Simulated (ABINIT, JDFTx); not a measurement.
This is a calculation of Li2S for ABINIT 10.8.3 (patched build). Atoms were shifted at random by some hundredths of an Å from the given cell, which wasn't relaxed again for these runs. 

run.abi

```
pp_dirpath "./"
pseudos "S.upf, Li.upf"

acell 4.0227304782 4.0227304782 4.0227304782 Angstrom
rprim
     0.0000000000     0.7071067812     0.7071067812
     0.7071067812     0.0000000000     0.7071067812
     0.7071067812     0.7071067812     0.0000000000
ntypat 2
znucl 16 3
natom 3
typat 1 2 2
xred
     0.0003060000    -0.0040200000     0.0157190000
     0.7373520000     0.7486700000     0.7492460000
     0.2484760000     0.2582590000     0.2447940000
chkprim 0
chksymtnons 0
tolsym 1.0e-6

ecut 37.0

kptopt 1
ngkpt 8 8 8
nshiftk 1
shiftk 0.0 0.0 0.0

ixc -116133

nband 10
occopt 3
tsmear 0.05 eV

nstep 100
tolvrs 1.0e-10

iomode 3
prtwf 0
prtden 0
prteig 0
prtebands 0
enunit 1
```

Potentials or basis: PseudoDojo NC SR PBEsol v0.4.1 standard.

Run with:

```bash
$ mpirun --bind-to none -np 4 abinit run.abi > log 2>&1
```

Question: Set up the same calculation for JDFTx 1.7.0 (patched build). Potentials or basis there: PseudoDojo-SR-PBEsol-0.4.1-standard with smoothed tails, cutoff 1007 eV.

Answer: As run (cutoffs and basis follow the program's own potentials, and thresholds, step limits or extra output files can differ):

Li2S.in

```
lattice \
    0.0000000000     5.3753259615     5.3753259615 \
    5.3753259615     0.0000000000     5.3753259615 \
    5.3753259615     5.3753259615     0.0000000000
coords-type Lattice
ion S      0.0003060000    -0.0040200000     0.0157190000 1
ion Li     0.7373520000     0.7486700000     0.7492460000 1
ion Li     0.2484760000     0.2582590000     0.2447940000 1

ion-species pseudo/S.upf
ion-species pseudo/Li.upf
elec-cutoff 37 296
elec-ex-corr gga-PBEsol
kpoint-folding 8 8 8
elec-smearing Fermi 0.0018374661
elec-n-bands 11
electronic-SCF nIterations 100 energyDiffThreshold 1e-09
electronic-minimize nIterations 30 energyDiffThreshold 1e-7
converge-empty-states yes
forces-output-coords Cartesian

dump-name run.$VAR
dump End Ecomponents EigStats BandEigs Kpoints Forces Stress ElecDensity Dtot KEdensity
```

Potentials or basis: PseudoDojo-SR-PBEsol-0.4.1-standard with smoothed tails.

Launch:

```console
$ jdftx -c 1 -i Li2S.in -o Li2S.out
```

Both were run:

|  | ABINIT | JDFTx |
| --- | --- | --- |
| Pressure | -0.6 GPa | -0.6 GPa |
| Largest force | 0.284 eV/Å | 0.284 eV/Å |
| Energy over the undisturbed cell | 5.0 meV/atom | 5.0 meV/atom |

Pressure is positive in compression.

Wall time with 3 atoms in the input: PBEsol single point in ABINIT, 77 s on 4 MPI ranks. They ran on Arm Neoverse V1. The hosts were shared with other jobs.
